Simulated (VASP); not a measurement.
# YB12 (Fm-3m) in VASP: settings compared, part 2 of 2

VASP 6.6.1.

### 3 Electric field gradients, r2SCAN

The input, POSCAR:

```
YB12
1.0
    0.0000000000      3.7457503561      3.7457503561
    3.7457503561      0.0000000000      3.7457503561
    3.7457503561      3.7457503561      0.0000000000
Y B
1 12
Direct
    0.0000000000      0.0000000000      0.0000000000
    0.5000000000      0.1621283900      0.5000000000
    0.5000000000      0.8378716100      0.5000000000
    0.8378716100      0.5000000000      0.5000000000
    0.5000000000      0.8378716100      0.1621283900
    0.1621283900      0.5000000000      0.8378716100
    0.8378716100      0.5000000000      0.1621283900
    0.5000000000      0.5000000000      0.8378716100
    0.1621283900      0.8378716100      0.5000000000
    0.5000000000      0.1621283900      0.8378716100
    0.5000000000      0.5000000000      0.1621283900
    0.8378716100      0.1621283900      0.5000000000
    0.1621283900      0.5000000000      0.5000000000
```

The input, INCAR.step1:

```
PREC = Accurate ; ENCUT = 520
ISMEAR = -1 ; SIGMA = 0.05
LREAL = False ; LASPH = True
NELM = 100 ; NBANDS = 36
GGA = PE ; ALGO = Normal
EDIFF = 1E-4 ; LWAVE = True
LCHARG = False
```

The input, INCAR.step2:

```
PREC = Accurate ; ENCUT = 520
EDIFF = 1E-8 ; ISMEAR = -1
SIGMA = 0.05 ; LREAL = False
LASPH = True ; NELM = 100
ALGO = Normal ; ISIF = 2
LWAVE = False ; LCHARG = False
METAGGA = R2SCAN ; LMIXTAU = True
LEFG = True ; NBANDS = 36
ISTART = 1
```

The input, KPOINTS:

```
Automatic mesh
0
Gamma
  8 8 8
```

Potentials or basis: VASP PAW PBE potentials, release 64 (Y_sv, B).

Started as:

```
$ cat potpaw_PBE.64/Y_sv/POTCAR potpaw_PBE.64/B/POTCAR > POTCAR
$ cp INCAR.step1 INCAR
$ mpirun -np 1 vasp_std > vasp.out
$ cp INCAR.step2 INCAR
$ mpirun -np 1 vasp_std > vasp.out
```

OUTCAR:

```text
PREC = Accurate
   ENCUT = 520
   EDIFF = 1E-8
   ISMEAR = -1
   LREAL = False
   LASPH = True
   NELM = 100
   ISIF = 2
   METAGGA = R2SCAN
   ISTART = 1

 ion  position               nearest neighbor table
   1  0.000  0.000  0.000-   5 2.78   6 2.78   7 2.78   9 2.78  10 2.78  12 2.78   2 2.78   3 2.78
                             4 2.78   9 2.78  12 2.78  13 2.78   4 2.78   6 2.78   7 2.78   8 2.78
   2  0.500  0.162  0.500-   3 1.72  10 1.79  11 1.79  12 1.79  13 1.79   1 2.78   1 2.78
   3  0.500  0.838  0.500-   2 1.72   4 1.79   5 1.79   8 1.79   9 1.79   1 2.78   1 2.78
   4  0.838  0.500  0.500-  13 1.72   7 1.79   8 1.79  12 1.79   3 1.79   1 2.78   1 2.78
   5  0.500  0.838  0.162-  10 1.72   7 1.79   9 1.79   3 1.79  11 1.79   1 2.78   1 2.78
   6  0.162  0.500  0.838-   7 1.72   8 1.79   9 1.79  10 1.79  13 1.79   1 2.78   1 2.78
   7  0.838  0.500  0.162-   6 1.72   5 1.79   4 1.79  11 1.79  12 1.79   1 2.78   1 2.78
   8  0.500  0.500  0.838-  11 1.72   4 1.79   6 1.79  10 1.79   3 1.79   1 2.78   1 2.78
   9  0.162  0.838  0.500-  12 1.72   5 1.79   6 1.79   3 1.79  13 1.79   1 2.78   1 2.78
  10  0.500  0.162  0.838-   5 1.72   2 1.79   6 1.79   8 1.79  12 1.79   1 2.78   1 2.78
  11  0.500  0.500  0.162-   8 1.72   5 1.79   7 1.79   2 1.79  13 1.79   1 2.78   1 2.78
  12  0.838  0.162  0.500-   9 1.72   4 1.79   7 1.79   2 1.79  10 1.79   1 2.78   1 2.78
  13  0.162  0.500  0.500-   4 1.72   2 1.79   6 1.79   9 1.79  11 1.79   1 2.78   1 2.78

  LATTYP: Found a face centered cubic cell.
 ALAT       =     7.4915007122

  Lattice vectors:

 A1 = (   0.0000000000,   3.7457503561,   3.7457503561)
 A2 = (   3.7457503561,   0.0000000000,   3.7457503561)
 A3 = (   3.7457503561,   3.7457503561,   0.0000000000)

Analysis of symmetry for initial positions (statically):
=====================================================================
 Subroutine PRICEL returns:
 Original cell was already a primitive cell.

 Routine SETGRP: Setting up the symmetry group for a
 face centered cubic supercell.

 Subroutine GETGRP returns: Found 48 space group operations
 (whereof 48 operations were pure point group operations)
 out of a pool of 48 trial point group operations.

The static configuration has the point symmetry O_h .

Analysis of symmetry for dynamics (positions and initial velocities):
=====================================================================
 Subroutine PRICEL returns:
 Original cell was already a primitive cell.

 Routine SETGRP: Setting up the symmetry group for a
 face centered cubic supercell.

 Subroutine GETGRP returns: Found 48 space group operations
 (whereof 48 operations were pure point group operations)
 out of a pool of 48 trial point group operations.

The dynamic configuration has the point symmetry O_h .

 Subroutine INISYM returns: Found 48 space group operations
 (whereof 48 operations are pure point group operations),
 and found     1 'primitive' translations

----------------------------------------------------------------------------------------

                                     Primitive cell

  volume of cell :     105.1106

[... 1078 lines left out ...]

 [bands above 35 left out]

------------------------ aborting loop because EDIFF is reached ----------------------------------------

  FORCE on cell =-STRESS in cart. coord.  units (eV):
  Direction    XX          YY          ZZ          XY          YZ          ZX
  --------------------------------------------------------------------------------------
  -------------------------------------------------------------------------------------
  Total       -0.0108270     -0.0108270     -0.0108270      0.0000000     -0.0000000      0.0000000
  in kB       -0.1650342     -0.1650342     -0.1650342      0.0000000     -0.0000000      0.0000000
  external PRESSURE =      -0.1650342 kB  Pullay stress =       0.0000000 kB

 VOLUME and BASIS-vectors are now :
 -----------------------------------------------------------------------------
  energy-cutoff  :      520.00
  volume of cell :      105.11
      direct lattice vectors                 reciprocal lattice vectors
     0.000000000  3.745750356  3.745750356    -0.133484603  0.133484603  0.133484603
     3.745750356  0.000000000  3.745750356     0.133484603 -0.133484603  0.133484603
     3.745750356  3.745750356  0.000000000     0.133484603  0.133484603 -0.133484603

 POSITION                                       TOTAL-FORCE (eV/Angst)
 -----------------------------------------------------------------------------------
      0.00000      0.00000      0.00000        -0.000000      0.000000      0.000000
      2.48017      3.74575      2.48017         0.022165     -0.000000      0.022165
      5.01133      3.74575      5.01133        -0.022165      0.000000     -0.022165
      3.74575      5.01133      5.01133        -0.000000     -0.022165     -0.022165
      3.74575      2.48017      5.01133        -0.000000      0.022165     -0.022165
      5.01133      3.74575      2.48017        -0.022165      0.000000      0.022165
      2.48017      3.74575      5.01133         0.022165      0.000000     -0.022165
      5.01133      5.01133      3.74575        -0.022165     -0.022165      0.000000
      5.01133      2.48017      3.74575        -0.022165      0.022165      0.000000
      3.74575      5.01133      2.48017        -0.000000     -0.022165      0.022165
      2.48017      2.48017      3.74575         0.022165      0.022165      0.000000
      2.48017      5.01133      3.74575         0.022165     -0.022165      0.000000
      3.74575      2.48017      2.48017        -0.000000      0.022165      0.022165
 -----------------------------------------------------------------------------------
    total drift:                                0.000000     -0.000000     -0.000000

  FREE ENERGIE OF THE ION-ELECTRON SYSTEM (eV)
  ---------------------------------------------------
  free  energy   TOTEN  =      -111.8565431675 eV

  energy  without entropy=     -111.8426706153  energy(sigma->0) =     -111.84960689

 Electric field gradients (V/A^2)
---------------------------------------------------------------------
 ion       V_xx      V_yy      V_zz      V_xy      V_xz      V_yz
---------------------------------------------------------------------
   1       0.000     0.000    -0.000    -0.000    -0.000    -0.000
   2       0.320    -0.639     0.320     0.000   -12.848     0.000
   3       0.320    -0.639     0.320     0.000   -12.848     0.000
   4      -0.639     0.320     0.320     0.000     0.000   -12.848
   5      -0.639     0.320     0.320     0.000     0.000    12.848
   6       0.320    -0.639     0.320     0.000    12.848     0.000
   7       0.320    -0.639     0.320     0.000    12.848     0.000
   8       0.320     0.320    -0.639   -12.848     0.000     0.000
   9       0.320     0.320    -0.639    12.848     0.000     0.000
  10      -0.639     0.320     0.320     0.000     0.000    12.848
  11       0.320     0.320    -0.639   -12.848     0.000     0.000
  12       0.320     0.320    -0.639    12.848     0.000     0.000
  13      -0.639     0.320     0.320     0.000     0.000   -12.848
---------------------------------------------------------------------

 Electric field gradients after diagonalization (V/A^2)
 (convention: |V_zz| > |V_xx| > |V_yy|)
----------------------------------------------------------------------
 ion       V_xx      V_yy      V_zz     asymmetry (V_yy - V_xx)/ V_zz
----------------------------------------------------------------------
   1       0.000     0.000    -0.000       0.000
   2     -12.528    -0.639    13.167       0.903
   3     -12.528    -0.639    13.167       0.903
   4     -12.528    -0.639    13.167       0.903
   5     -12.528    -0.639    13.167       0.903
   6     -12.528    -0.639    13.167       0.903
   7     -12.528    -0.639    13.167       0.903
   8     -12.528    -0.639    13.167       0.903
   9     -12.528    -0.639    13.167       0.903
  10     -12.528    -0.639    13.167       0.903
  11     -12.528    -0.639    13.167       0.903
  12     -12.528    -0.639    13.167       0.903
  13     -12.528    -0.639    13.167       0.903
----------------------------------------------------------------------

           NMR quadrupolar parameters

 Cq : quadrupolar parameter    Cq=e*Q*V_zz/h
 eta: asymmetry parameters     (V_yy - V_xx)/ V_zz
 Q  : nuclear electric quadrupole moment in mb (millibarn)
----------------------------------------------------------------------
 ion       Cq(MHz)       eta       Q (mb)
----------------------------------------------------------------------
   1      -0.000       0.000       1.000
   2       0.032       0.903       1.000
   3       0.032       0.903       1.000
   4       0.032       0.903       1.000
   5       0.032       0.903       1.000
   6       0.032       0.903       1.000
   7       0.032       0.903       1.000
   8       0.032       0.903       1.000
   9       0.032       0.903       1.000
  10       0.032       0.903       1.000
  11       0.032       0.903       1.000
  12       0.032       0.903       1.000
  13       0.032       0.903       1.000
----------------------------------------------------------------------
```

It took 4.5 min on 1 thread of Intel Xeon 6975P-C (Granite Rapids), shared host; peak memory 0.32 GiB.

What came out:

| Property | Result |
| --- | --- |
| Free energy | -111.8565 eV |
| Pressure | 0.0 GPa |
| Largest force | 0.031 eV/Å |
| Band gap on the k mesh | none (metal or under the smearing width) |

Forces in eV/Å, atoms in the order of the input:
```
Y    0.000  0.000  0.000
B    0.022  0.000  0.022
B   -0.022  0.000 -0.022
B    0.000 -0.022 -0.022
B    0.000  0.022 -0.022
B   -0.022  0.000  0.022
B    0.022  0.000 -0.022
B   -0.022 -0.022  0.000
B   -0.022  0.022  0.000
B    0.000 -0.022  0.022
B    0.022  0.022  0.000
B    0.022 -0.022  0.000
B    0.000  0.022  0.022
```

Levels at points of the mesh, in eV from the Fermi level:
```csv
k point,band 20,band 21,band 22,band 23,band 24,band 25,band 26,band 27
"(0.00, 0.00, 0.00)",-1.48,-1.48,-0.95,-0.95,2.90,2.90,2.90,5.28
"(0.50, 0.00, 0.00)",-2.48,-2.48,-1.33,-1.33,1.76,1.76,2.81,3.01
"(0.50, 0.50, 0.00)",-2.06,-2.06,-2.01,-1.69,-1.69,-1.52,3.98,4.34
```

Electric field gradients, principal values (V/Å²):
| atom | Vxx | Vyy | Vzz |
| --- | --- | --- | --- |
| 1 Y | 0.000 | 0.000 | 0.000 |
| 2 B | -0.639 | -12.528 | 13.167 |
| 3 B | -0.639 | -12.528 | 13.167 |
| 4 B | -0.639 | -12.528 | 13.167 |
| 5 B | -0.639 | -12.528 | 13.167 |
| 6 B | -0.639 | -12.528 | 13.167 |
| 7 B | -0.639 | -12.528 | 13.167 |
| 8 B | -0.639 | -12.528 | 13.167 |
| 9 B | -0.639 | -12.528 | 13.167 |
| 10 B | -0.639 | -12.528 | 13.167 |
| 11 B | -0.639 | -12.528 | 13.167 |
| 12 B | -0.639 | -12.528 | 13.167 |
| 13 B | -0.639 | -12.528 | 13.167 |

Caveat: the PAW data sets were made with another functional, which shifts forces and pressure a little.

### 4 Electric field gradients, PBE, collinear spin, zero start

The input, INCAR:

```
PREC = Accurate
ENCUT = 520
EDIFF = 1E-8
ISMEAR = -1
SIGMA = 0.05
LREAL = F
LASPH = T
NELM = 150
ALGO = Normal
ISIF = 2
LWAVE = F
LCHARG = F
ISPIN = 2
MAGMOM = 0 0 0 0 0 0 0 0 0 0 0 0 0
LORBIT = 11
LMAXMIX = 4
GGA = PE
LEFG = T
NBANDS = 40
```

The input, KPOINTS:

```
regular mesh
0
Gamma
  8 8 8
```

POSCAR is that of step 3.

Potentials or basis: VASP PAW PBE potentials, release 64 (Y_sv, B).

Started as:

```
$ cat potpaw_PBE.64/Y_sv/POTCAR potpaw_PBE.64/B/POTCAR > POTCAR
$ mpirun -np 1 vasp_std > vasp.out
```

OUTCAR:

```text
PREC = Accurate
   ENCUT = 520
   EDIFF = 1E-8
   ISMEAR = -1
   LREAL = F
   LASPH = T
   NELM = 150
   ISIF = 2
   ISPIN = 2
   LORBIT = 11
   GGA = PE

 ion  position               nearest neighbor table
   1  0.000  0.000  0.000-   5 2.78   6 2.78   7 2.78   9 2.78  10 2.78  12 2.78   2 2.78   3 2.78
                             4 2.78   9 2.78  12 2.78  13 2.78   4 2.78   6 2.78   7 2.78   8 2.78
   2  0.500  0.162  0.500-   3 1.72  10 1.79  11 1.79  12 1.79  13 1.79   1 2.78   1 2.78
   3  0.500  0.838  0.500-   2 1.72   4 1.79   5 1.79   8 1.79   9 1.79   1 2.78   1 2.78
   4  0.838  0.500  0.500-  13 1.72   7 1.79   8 1.79  12 1.79   3 1.79   1 2.78   1 2.78
   5  0.500  0.838  0.162-  10 1.72   7 1.79   9 1.79   3 1.79  11 1.79   1 2.78   1 2.78
   6  0.162  0.500  0.838-   7 1.72   8 1.79   9 1.79  10 1.79  13 1.79   1 2.78   1 2.78
[... 2174 lines left out ...]

 total charge

# of ion       s       p       d       f       tot
--------------------------------------------------
    1        2.150   6.437   1.165   0.086   9.838
    2        0.696   1.302   0.000   0.000   1.998
    3        0.696   1.302   0.000   0.000   1.998
    4        0.696   1.302   0.000   0.000   1.998
    5        0.696   1.302   0.000   0.000   1.998
    6        0.696   1.302   0.000   0.000   1.998
    7        0.696   1.302   0.000   0.000   1.998
    8        0.696   1.302   0.000   0.000   1.998
    9        0.696   1.302   0.000   0.000   1.998
   10        0.696   1.302   0.000   0.000   1.998
   11        0.696   1.302   0.000   0.000   1.998
   12        0.696   1.302   0.000   0.000   1.998
   13        0.696   1.302   0.000   0.000   1.998
--------------------------------------------------
tot         10.499  22.060   1.165   0.086  33.810

 magnetization (x)

# of ion       s       p       d       f       tot
--------------------------------------------------
    1        0.000  -0.000   0.000   0.000   0.000
    2        0.000  -0.000   0.000   0.000  -0.000
    3        0.000  -0.000   0.000   0.000  -0.000
    4        0.000  -0.000   0.000   0.000  -0.000
    5        0.000  -0.000   0.000   0.000  -0.000
    6        0.000  -0.000   0.000   0.000  -0.000
    7        0.000  -0.000   0.000   0.000  -0.000
    8        0.000  -0.000   0.000   0.000  -0.000
    9        0.000  -0.000   0.000   0.000  -0.000
   10        0.000  -0.000   0.000   0.000  -0.000
   11        0.000  -0.000   0.000   0.000  -0.000
   12        0.000  -0.000   0.000   0.000  -0.000
   13        0.000  -0.000   0.000   0.000  -0.000
--------------------------------------------------
tot          0.000  -0.000   0.000   0.000   0.000
```

OSZICAR:

```text
N       E                     dE             d eps       ncg     rms          rms(c)
DAV:   1     0.123263129454E+03    0.12326E+03   -0.21696E+04  4640   0.110E+03
DAV:   2    -0.863226366594E+02   -0.20959E+03   -0.19591E+03  5768   0.240E+02
[... 16 lines left out ...]
DAV:  19    -0.901207919029E+02    0.18622E-08   -0.14407E-07  5952   0.155E-03    0.142E-02
DAV:  20    -0.901207919259E+02   -0.22962E-07   -0.13487E-08  4312   0.603E-04    0.878E-03
DAV:  21    -0.901207919784E+02   -0.52450E-07   -0.19915E-08  4696   0.670E-04    0.320E-03
DAV:  22    -0.901207920025E+02   -0.24171E-07   -0.61439E-09  3280   0.329E-04    0.135E-03
DAV:  23    -0.901207920131E+02   -0.10545E-07   -0.19331E-09  2872   0.209E-04    0.372E-04
DAV:  24    -0.901207920130E+02    0.82764E-10   -0.70648E-10  2712   0.103E-04
   1 F= -.90120792E+02 E0= -.90113731E+02  d E =-.141230E-01  mag=     0.0000
```

Run time: 4.5 min. Hardware: 1 thread of Intel Xeon 6975P-C (Granite Rapids), shared host; peak memory 0.4 GiB.

What came out:

| Quantity | Value |
| --- | --- |
| Free energy | -90.1208 eV |
| Pressure | 0.2 GPa |
| Largest force | 0.036 eV/Å |
| Band gap on the k mesh | none (metal or under the smearing width) |
| Net moment | 0.00 μB per cell |
| Valence electrons inside the program's atomic spheres | Y 9.84; B 2.00 |

Forces on the atoms (eV/Å):
```
Y    0.000  0.000  0.000
B    0.026  0.000  0.026
B   -0.026  0.000 -0.026
B    0.000 -0.026 -0.026
B    0.000  0.026 -0.026
B   -0.026  0.000  0.026
B    0.026  0.000 -0.026
B   -0.026 -0.026  0.000
B   -0.026  0.026  0.000
B    0.000 -0.026  0.026
B    0.026  0.026  0.000
B    0.026 -0.026  0.000
B    0.000  0.026  0.026
```

Electric field gradients, principal values (V/Å²):
```tsv
atom	Vxx	Vyy	Vzz
1 Y	0.000	0.000	0.000
2 B	-0.734	-12.393	13.127
3 B	-0.734	-12.393	13.127
4 B	-0.734	-12.393	13.127
5 B	-0.734	-12.393	13.127
6 B	-0.734	-12.393	13.127
7 B	-0.734	-12.393	13.127
8 B	-0.734	-12.393	13.127
9 B	-0.734	-12.393	13.127
10 B	-0.734	-12.393	13.127
11 B	-0.734	-12.393	13.127
12 B	-0.734	-12.393	13.127
13 B	-0.734	-12.393	13.127
```

### 5 Summary

```csv
level,spin,gap on the mesh (eV),pressure (GPa),largest force (eV/Å)
PBE,off,none,0.2,0.04
r2SCAN,off,none,0.0,0.03
PBE,"collinear, zero start",none,0.2,0.04
```

Alike in all rows: task electric field gradients; potentials or basis VASP PAW PBE potentials, release 64 (Y_sv, B); cell as given; k mesh 8 × 8 × 8; cutoff (eV) 520; smearing fermi-dirac 0.05 eV.

Every run on the cell as given and a fine mesh finds a metal.

Caveats: the PAW data sets were made with another functional, which shifts forces and pressure a little (some runs).

Total energies depend on the potentials used, so only differences within one code and one set of settings carry meaning.
